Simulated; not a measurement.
## RbAu under changes of volume

One of the cells (34.410 Å³/atom); the others are scaled copies at fixed shape and fractional positions:

```
CELL_PARAMETERS angstrom
4.09800 0.00000 0.00000
0.00000 4.09800 0.00000
0.00000 0.00000 4.09800
ATOMIC_POSITIONS crystal
Au 0.00000 0.00000 0.00000
Rb 0.50000 0.50000 0.50000
```

| Item | Value |
| --- | --- |
| Program | unnamed code |
| Functional | r2SCAN |
| Potentials or basis | built-in PAW |
| Cutoff | 500 eV (not typed: the program's choice for these potentials) |
| k mesh | 7 × 7 × 7 |
| Occupations | fermi-dirac, width 0.05 eV |
| Spin | no spin polarisation |

| volume (Å³/atom) | energy over the lowest point (meV/atom) | pressure (GPa) | gap on the mesh (eV) |
| --- | --- | --- | --- |
| 32.345 | 6.67 | 1.1 | 1.32 |
| 33.034 | 2.78 | 0.7 | 1.33 |
| 33.722 | 0.62 | 0.3 | 1.35 |
| 34.410 | 0.00 | 0.0 | 1.36 |
| 35.098 | ? | ? | ? |
| 35.786 | 2.70 | -0.6 | 1.39 |
| 36.475 | 5.73 | -0.8 | 1.41 |

What does the run at 35.098 Å³/atom give?

Energy over the lowest point 0.74 meV/atom; pressure -0.3 GPa; gap on the mesh 1.38 eV.

Worked out: A Birch-Murnaghan fit of order 3 (a polynomial in V^(-2/3)) to the other rows has its minimum at 34.37 Å³/atom with B0 = V·E''(V) = 16.0 GPa and B' = 4.9. It gives 0.74 meV/atom at 35.098 Å³/atom, against the run's 0.74, and -dE/dV = -0.3 GPa, against -0.3. A straight line through the other rows of the gap, of slope 0.745 eV per unit of ln V, gives 1.38 eV, against the run's 1.38.

Energies are extrapolated to zero smearing.

Caveats: odd divisions of the mesh miss points on the zone boundary, where band edges often lie, so the gap on the mesh can be too wide; spin-orbit coupling is left out, which moves the levels of the heavy elements; the PAW data sets come from PBE, with cores solved anew for the run's functional, which leaves a small shift of forces and pressure.

A mesh can miss the band edges.

Time and hardware: 7 timed runs behind this (r2SCAN single point; inputs of 2 atoms) took 2 to 2.8 s of wall time each (median 2.1 s), on 2 threads of Intel Xeon Platinum 8259CL (Skylake/Cascade Lake). Launch command: `dft run input.yaml --threads 2 --pin off --max-ram 5632MiB --backend cpu --events-out ev --progress --plain --runs-dir out`. The hosts were shared with other jobs. The program was a development build.
